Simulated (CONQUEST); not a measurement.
Set up this calculation in CONQUEST 1.3, as the native input.

```
Task                : single point
Functional          : PBE
Potentials or basis : PseudoDojo NC PBE, DZP, grid cutoff 200 Ha
k mesh              : 7 × 4 × 2
Occupations         : fermi-dirac, width 0.05 eV
Spin                : no spin polarisation
Solver              : diagonalisation
SCF tolerance       : 1e-06
```

TaS2:

```
Ta S
1.0
     3.33852    0.00000    0.00000
     0.00000    5.78249    0.00000
     0.00000    0.00000   12.55107
Ta S
4 8
Direct
  0.49568 0.49096 0.24832
  0.99568 0.99096 0.24832
  0.00744 0.00010 0.75075
  0.50744 0.50010 0.75075
  0.00654 0.66233 0.62553
  0.50654 0.16233 0.62553
  0.00884 0.34671 0.12947
  0.50884 0.84671 0.12947
  0.49940 0.83163 0.37449
  0.99940 0.33163 0.37449
  0.48869 0.16036 0.87414
  0.98869 0.66036 0.87414
```

The cell is a database's computed one.

The cell isn't the ideal one: atoms moved at random, drawn with an rms of 0.05 Å.

The input as run:

Conquest_input

```
IO.Title TaS2
IO.Coordinates coords.dat
IO.FractionalAtomicCoords T
IO.Iprint 2
IO.Iprint_init 1
General.NumberOfSpecies 2
General.PseudopotentialType hamann
AtomMove.TypeOfRun static
AtomMove.FullStress T
Grid.GridCutoff 200
DM.SolutionMethod diagon
Diag.MPMesh T
Diag.GammaCentred T
Diag.MPMeshX 7
Diag.MPMeshY 4
Diag.MPMeshZ 2
Diag.kT 0.00183747
minE.SCTolerance 1e-6
SC.MaxIters 100
IO.AtomChargeOutput T
SC.KerkerPreCondition T
SC.KerkerFactor 0.3
SC.LinearMixingFactor 0.3
%block ChemicalSpeciesLabel
1 180.950 Ta
2 32.070 S
%endblock
```

coords.dat

```
    6.3088888679     0.0000000000     0.0000000000
    0.0000000000    10.9273160595     0.0000000000
    0.0000000000     0.0000000000    23.7180914662
12
  0.4956805000   0.4909575000   0.2483190000 1 T T T
  0.9956805000   0.9909575000   0.2483190000 1 T T T
  0.0074370000   0.0001020000   0.7507550000 1 T T T
  0.5074370000   0.5001020000   0.7507550000 1 T T T
  0.0065405000   0.6623315000   0.6255300000 2 T T T
  0.5065405000   0.1623315000   0.6255300000 2 T T T
  0.0088430000   0.3467060000   0.1294660000 2 T T T
  0.5088430000   0.8467060000   0.1294660000 2 T T T
  0.4994030000   0.8316310000   0.3744900000 2 T T T
  0.9994030000   0.3316310000   0.3744900000 2 T T T
  0.4886860000   0.1603570000   0.8741360000 2 T T T
  0.9886860000   0.6603570000   0.8741360000 2 T T T
```

Potentials or basis: PseudoDojo NC PBE, DZP, grid cutoff 200 Ha.

The run is started by

```console
$ Conquest
```

It gave:

The pressure is 3.0 GPa and the largest force is 1.759 eV/Å. The band gap on the k mesh is none (metal or under the smearing width) and the mulliken charges are Ta +0.75, +0.72; S -0.35, -0.40, -0.37 e.

Caveat: Mulliken charges move with the basis; the basis of atomic orbitals isn't converged, which shifts pressures, moduli and gaps.

It took 3.6 min on 1 thread of Intel(R) Xeon(R) 6975P-C (Granite Rapids), on a shared host, peak memory 3.4 GiB.
